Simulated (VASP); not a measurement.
# Si11C12 (a cell with a defect) in VASP: further runs, part 2 of 2

VASP 6.6.1. Earlier steps stand in the parts before.

### 3 Single point, PBEsol, collinear spin, ferromagnetic start

INCAR reads:

```
SYSTEM = Si11C12
PREC = Accurate
ENCUT = 450
EDIFF = 1E-5
ISMEAR = 0
SIGMA = 0.03
LREAL = Auto
LASPH = .True.
NELM = 120
ALGO = Normal
ISIF = 2
LWAVE = .False.
LCHARG = .False.
ISPIN = 2
MAGMOM = 0 0 0 0 0 0 0 0 0 0 0 0.75 0.75 0.75 0 0 0 0 0 0.75 0 0 0
LORBIT = 11
GGA = PS
NBANDS = 67
NELECT = 93.0
ISYM = 0
KPAR = 4
```

KPOINTS reads:

```
Automatic mesh
0
Gamma
  2 3 3
  0 0 0
```

POSCAR reads:

```
Si11C12                                 
1.0
    0.0000000000      6.5370000000      6.5370000000
    4.3580000000      0.0000000000      4.3580000000
    4.3580000000      4.3580000000      0.0000000000
  Si              C             
    11    12
Direct
     0.0018439639697458    0.9979965612098149    0.5002950212974976
     0.0017910721763911    0.4980978851507720    0.0006383656385668
     0.0016816957246531    0.4985638855152474    0.5014850497405799
     0.3313434493720818    0.0005442569572435    0.0023644942322182
     0.3336894944863709    0.9996414003867560    0.5011869306276981
     0.3335949516311539    0.4995069810940725    0.0016809060920721
     0.3337087447833337    0.4991731844639653    0.5012365186759048
     0.6725628032716026    0.9968443383508735    0.9988176467920187
     0.6690695385537814    0.9984652739460366    0.5003606217175200
     0.6689935718992588    0.4982665187671366    0.0008342811909781
     0.6689937322671028    0.4981825811268469    0.5003932709589058
     0.0891327321473978    0.1329894131843245    0.1351350579338208
     0.0907628091435442    0.1322120449412107    0.5988536522272271
     0.0907179986800502    0.5964824229180081    0.1350528981608561
     0.0840674578048526    0.6238911785406763    0.6265620837007309
     0.4224620014115352    0.1210773290773651    0.1228665995990006
     0.4170137393007875    0.1237725303469575    0.6278904049911778
     0.4169177691061369    0.6261178597503578    0.1258901836672995
     0.4189483061276987    0.6232348693031320    0.6252895372660847
     0.7288345566399709    0.1354412123259518    0.1375906187825774
     0.7520254853948258    0.1232075100351082    0.6252281313540251
     0.7519019098132240    0.6232845949419206    0.1254895526015290
     0.7510042162945059    0.6242221676662135    0.6266061727517204
```

Potentials or basis: VASP PAW PBE potentials, release 64 (Si, C).

Launch:

```console
$ cat potpaw_PBE.64/Si/POTCAR potpaw_PBE.64/C/POTCAR > POTCAR
$ mpirun -np 4 vasp_std > vasp.out
```

It took 2.6 min on 4 MPI ranks of Intel Xeon Platinum 8488C (Sapphire Rapids), shared host; peak memory 0.55 GiB.

The run converged. Its results:

```yaml
Free_energy: -169.8817 eV
Largest_force: 0.383 eV/Å
Band_gap_on_the_k_mesh: none (metal or under the smearing width)
Net_moment: 1.00 μB per cell
Site_moments: Si -0.00, +0.01, -0.01; C +0.04, +0.08, +0.00, +0.03, +0.02, +0.23, +0.01 μB
Valence_electrons_inside_the_program's_atomic_spheres: Si 1.72, 1.71, 1.70; C 2.46, 2.55, 2.53, 2.54, 2.49
```

Forces on the atoms (eV/Å):
```
Si   0.165 -0.084 -0.326
Si   0.167 -0.336 -0.080
Si   0.234 -0.139 -0.127
Si  -0.083  0.096  0.094
Si  -0.088  0.067  0.120
Si  -0.095  0.129  0.057
Si  -0.073  0.044  0.037
Si   0.214  0.076  0.074
Si  -0.139 -0.158  0.146
Si  -0.143  0.141 -0.161
Si  -0.034  0.033  0.030
C    0.092  0.098  0.085
C   -0.031 -0.136  0.060
C   -0.040  0.047 -0.136
C   -0.058  0.047  0.058
C   -0.188  0.081  0.082
C    0.091  0.003 -0.098
C    0.081 -0.094  0.001
C    0.032 -0.030 -0.031
C   -0.029  0.037  0.041
C   -0.021  0.023  0.041
C   -0.033  0.050  0.026
C   -0.022  0.005  0.005
```

Levels at points of the mesh, in eV from the Fermi level:
Spin up:
| k point | band 45 | band 46 | band 47 | band 48 | band 49 | band 50 |
| --- | --- | --- | --- | --- | --- | --- |
| (0.00, 0.00, 0.00) | -1.26 | -0.36 | 0.41 | 0.47 | 0.74 | 1.66 |
| (0.50, 0.00, 0.00) | -1.35 | -0.91 | 0.45 | 0.45 | 0.72 | 0.77 |
Spin down:
| k point | band 44 | band 45 | band 46 | band 47 | band 48 | band 49 |
| --- | --- | --- | --- | --- | --- | --- |
| (0.00, 0.00, 0.00) | -1.22 | -1.20 | 0.18 | 0.63 | 0.70 | 0.78 |
| (0.50, 0.00, 0.00) | -1.32 | -1.28 | -0.23 | 0.64 | 0.74 | 0.75 |

Caveat: the k mesh is coarse (spacing up to 0.42 Å⁻¹), so the values aren't converged; the cell is charged against a uniform background, so pressure and absolute levels hang on convention; the cutoff is under 1.25 times the usual one of these potentials, so pressure, stress and relaxed cells hold a basis-set (Pulay) error; the PAW data sets were made with another functional, which shifts forces and pressure a little.

### 4 Single point, LDA, collinear spin, ferromagnetic start

Edit INCAR of step 3 so:

```diff
@@ -16,3 +16,4 @@
 LORBIT = 11
-GGA = PS
+NUPDOWN = 3
+GGA = CA
 NBANDS = 67
```

KPOINTS is that of step 3.

POSCAR is that of step 3.

Potentials or basis: VASP PAW LDA potentials, release 64 (Si, C).

Launch:

```console
$ cat potpaw_LDA.64/Si/POTCAR potpaw_LDA.64/C/POTCAR > POTCAR
$ mpirun -np 4 vasp_std > vasp.out
```

OUTCAR:

```text
SYSTEM = Si11C12
   PREC = Accurate
   ENCUT = 450
   EDIFF = 1E-5
   ISMEAR = 0
   LREAL = Auto
   LASPH = .True.
   NELM = 120
   ISIF = 2
   ISPIN = 2
   LORBIT = 11
   NUPDOWN = 3
   GGA = CA
   NELECT = 93.0
   ISYM = 0

 ion  position               nearest neighbor table
   1  0.002  0.998  0.500-  12 1.84  13 1.85  15 1.88  21 1.89   4 3.06   8 3.06   7 3.07   9 3.07
                             3 3.08   5 3.08  11 3.08   2 3.08   2 3.08   3 3.09
   2  0.002  0.498  0.001-  12 1.84  14 1.85  15 1.88  22 1.89   4 3.06   8 3.06   7 3.07   6 3.08
                             3 3.08  10 3.08  11 3.08   1 3.08   1 3.08   3 3.09
   3  0.002  0.499  0.501-  13 1.85  14 1.85  15 1.88  23 1.89   7 3.07   5 3.07   6 3.07   1 3.08
                             2 3.08  10 3.08   9 3.08  11 3.08   2 3.09   1 3.09
   4  0.331  0.001  0.002-  12 1.83  18 1.88  17 1.88  16 1.90   2 3.06   1 3.06   6 3.08   5 3.08
                             7 3.08   7 3.08   5 3.08   6 3.08   9 3.11  10 3.11   8 3.13
   5  0.334  1.000  0.501-  13 1.84  17 1.89  19 1.89  16 1.90   3 3.07   1 3.08   7 3.08   6 3.08
                             4 3.08   4 3.08   6 3.08   7 3.08   9 3.09  11 3.10   8 3.11
   6  0.334  0.500  0.002-  14 1.84  18 1.89  19 1.89  16 1.90   3 3.07   2 3.08   7 3.08   5 3.08
                             4 3.08   5 3.08   4 3.08   7 3.08  10 3.09  11 3.10   8 3.12
   7  0.334  0.499  0.501-  15 1.88  18 1.89  17 1.89  19 1.89   3 3.07   1 3.07   2 3.07   6 3.08
                             5 3.08   4 3.08   4 3.08   5 3.08   6 3.08  10 3.09   9 3.09  11 3.09
   8  0.673  0.997  0.999-  20 1.83  22 1.88  21 1.88  16 1.89   1 3.06   2 3.06   9 3.08  10 3.08
                            11 3.08  11 3.08  10 3.08   9 3.08   5 3.11   6 3.12   4 3.13
   9  0.669  0.998  0.500-  20 1.83  21 1.88  23 1.88  17 1.90   1 3.07   3 3.08  10 3.08  11 3.08
                             8 3.08   8 3.08  11 3.08  10 3.08   7 3.09   5 3.09   4 3.11
  10  0.669  0.498  0.001-  20 1.83  22 1.88  23 1.88  18 1.90   2 3.08   3 3.08  11 3.08   9 3.08
                             8 3.08   8 3.08   9 3.08  11 3.08   7 3.09   6 3.09   4 3.11
  11  0.669  0.498  0.500-  22 1.89  21 1.89  19 1.89  23 1.89   2 3.08  10 3.08   9 3.08   1 3.08
                             3 3.08   8 3.08   8 3.08   9 3.08  10 3.08   7 3.09   6 3.10   5 3.10
  12  0.089  0.133  0.135-   4 1.83   2 1.84   1 1.84
  13  0.091  0.132  0.599-   5 1.84   1 1.85   3 1.85
[... 1418 lines left out ...]
     58      13.1150      0.00000
 [bands above 58 left out]

------------------------ aborting loop because EDIFF is reached ----------------------------------------

  FORCE on cell =-STRESS in cart. coord.  units (eV):
  Direction    XX          YY          ZZ          XY          YZ          ZX
  --------------------------------------------------------------------------------------
  -------------------------------------------------------------------------------------
  Total        7.0071183      6.9891778      6.9980435     -0.1548443      0.1488848     -0.1576800
  in kB       45.2133928     45.0976320     45.1548377     -0.9991321      0.9606785     -1.0174295
  external PRESSURE =      45.1552875 kB  Pullay stress =       0.0000000 kB

 VOLUME and BASIS-vectors are now :
 -----------------------------------------------------------------------------
  energy-cutoff  :      450.00
  volume of cell :      248.30
      direct lattice vectors                 reciprocal lattice vectors
     0.000000000  6.537000000  6.537000000    -0.076487685  0.076487685  0.076487685
     4.358000000  0.000000000  4.358000000     0.114731528 -0.114731528  0.114731528
     4.358000000  4.358000000  0.000000000     0.114731528  0.114731528 -0.114731528

 POSITION                                       TOTAL-FORCE (eV/Angst)
 -----------------------------------------------------------------------------------
      6.52955      2.19234      4.36132        -0.002086     -0.002254      0.043754
      2.17349      0.01449      2.18242        -0.002181      0.034743      0.000191
      4.35821      2.19647      2.18373        -0.050764     -0.013696     -0.001152
      0.01268      2.17630      2.16836        -0.009538     -0.028564     -0.029989
      6.54061      4.36550      6.53777         0.046983     -0.002312     -0.041234
      2.18418      2.18804      4.35756         0.039168     -0.030895     -0.012650
[... 15 lines left out ...]
      3.26316      5.46207      7.63146         0.015052     -0.010407     -0.009857
      5.45111      7.64006      7.62967         0.006433     -0.010833     -0.010443
 -----------------------------------------------------------------------------------
    total drift:                               -0.011666     -0.000458      0.004140

  FREE ENERGIE OF THE ION-ELECTRON SYSTEM (eV)
  ---------------------------------------------------
  free  energy   TOTEN  =      -177.4151788880 eV

  energy  without entropy=     -177.4151788648  energy(sigma->0) =     -177.41517888

 total charge

# of ion       s       p       d       tot
------------------------------------------
    1        0.718   1.013   0.000   1.731
    2        0.718   1.013   0.000   1.731
    3        0.717   1.009   0.000   1.726
    4        0.720   1.006   0.000   1.726
    5        0.717   0.998   0.000   1.716
    6        0.717   0.998   0.000   1.716
[... 15 lines left out ...]
   22        0.833   1.724   0.000   2.557
   23        0.832   1.721   0.000   2.553
--------------------------------------------------
tot         17.997  31.263   0.000  49.260

 magnetization (x)

# of ion       s       p       d       tot
------------------------------------------
    1       -0.003  -0.004   0.000  -0.007
    2       -0.003  -0.004   0.000  -0.007
    3       -0.004  -0.005   0.000  -0.009
    4       -0.000   0.007   0.000   0.006
    5       -0.002  -0.002   0.000  -0.004
    6       -0.002  -0.002   0.000  -0.004
[... 15 lines left out ...]
   22        0.000   0.011   0.000   0.011
   23        0.000   0.007   0.000   0.007
--------------------------------------------------
tot          0.080   1.419   0.000   1.499
```

stdout:

```text
POSCAR found type information on POSCAR SiC
 POSCAR found :  2 types and      23 ions
 scaLAPACK will be used
 LDA part: xc-table for (Slater(with rela. corr.)+CA(PZ))
 , standard interpolation
 POSCAR, INCAR and KPOINTS ok, starting setup
 FFT: planning ... GRIDC
 FFT: planning ... GRID_SOFT
 FFT: planning ... GRID
 WAVECAR not read
 entering main loop
 the old and the new charge density differ
 old charge density:    92.00000 new   93.00000
BRMIX: very serious problems
 the old and the new charge density differ
 old charge density:    92.00000 new   93.00000
BRMIX: very serious problems
 the old and the new charge density differ
 old charge density:    92.00000 new   93.00000
BRMIX: very serious problems
 the old and the new charge density differ
 old charge density:    92.00000 new   93.00000
    0.307E+01
```

Wall time 2.1 min (4 MPI ranks of Intel Xeon Platinum 8488C (Sapphire Rapids), shared host); peak memory 0.41 GiB.

Results:

- Free energy: -177.4152 eV
- Largest force: 0.185 eV/Å
- Net moment: 3.00 μB per cell
- Site moments: Si -0.01, +0.01, -0.00, +0.00; C +0.35, +0.01, +0.09, +0.03, +0.30 μB
- Valence electrons inside the program's atomic spheres: Si 1.73, 1.72, 1.71; C 2.49, 2.48, 2.56, 2.53, 2.54, 2.55

Forces in eV/Å, atoms in the order of the input:
```
Si  -0.002 -0.002  0.044
Si  -0.002  0.035  0.000
Si  -0.051 -0.014 -0.001
Si  -0.010 -0.029 -0.030
Si   0.047 -0.002 -0.041
Si   0.039 -0.031 -0.013
Si  -0.002  0.007  0.000
Si   0.066  0.044  0.042
Si  -0.048 -0.050  0.056
Si  -0.052  0.051 -0.053
Si  -0.001  0.009  0.007
C    0.087  0.106  0.096
C   -0.119 -0.086  0.112
C   -0.127  0.101 -0.086
C   -0.017  0.009  0.020
C    0.021 -0.025 -0.024
C    0.020  0.001 -0.002
C    0.009  0.001 -0.001
C   -0.005  0.000 -0.001
C    0.097 -0.091 -0.087
C    0.027 -0.012 -0.020
C    0.015 -0.010 -0.010
C    0.006 -0.011 -0.010
```

Caveat: the k mesh is coarse (spacing up to 0.42 Å⁻¹), so the values aren't converged; the cell is charged against a uniform background, so pressure and absolute levels hang on convention; the cutoff is under 1.25 times the usual one of these potentials, so pressure, stress and relaxed cells hold a basis-set (Pulay) error; the total moment is fixed, so each spin has its own Fermi level.

### 5 Overview

```tsv
task	level	potentials or basis	fixed moment (μB)	cell	moment (μB)	largest force (eV/Å)
relaxation of the atoms	PBEsol	VASP PAW PBE potentials, release 64 (Si, C)	3	atoms relaxed from: atoms moved at random, drawn with an rms of 0.05 Å	3.00	0.02
single point	PBEsol	VASP PAW PBE potentials, release 64 (Si, C)	-	as given	1.00	0.38
single point	LDA	VASP PAW LDA potentials, release 64 (Si, C)	3	as given	3.00	0.18
```

Alike in all rows: spin collinear, ferromagnetic start; k mesh 2 × 3 × 3; cutoff (eV) 450; smearing gaussian 0.03 eV; the mesh is coarse, so values aren't converged.

Caveats: all runs use coarse meshes; the cell is charged against a uniform background, so pressure and absolute levels hang on convention; the cutoff is under 1.25 times the usual one of these potentials, so pressure, stress and relaxed cells hold a basis-set (Pulay) error; the PAW data sets were made with another functional, which shifts forces and pressure a little (some runs); the total moment is fixed, so each spin has its own Fermi level (some runs).

Absolute energies hang on the potentials; compare differences alone.
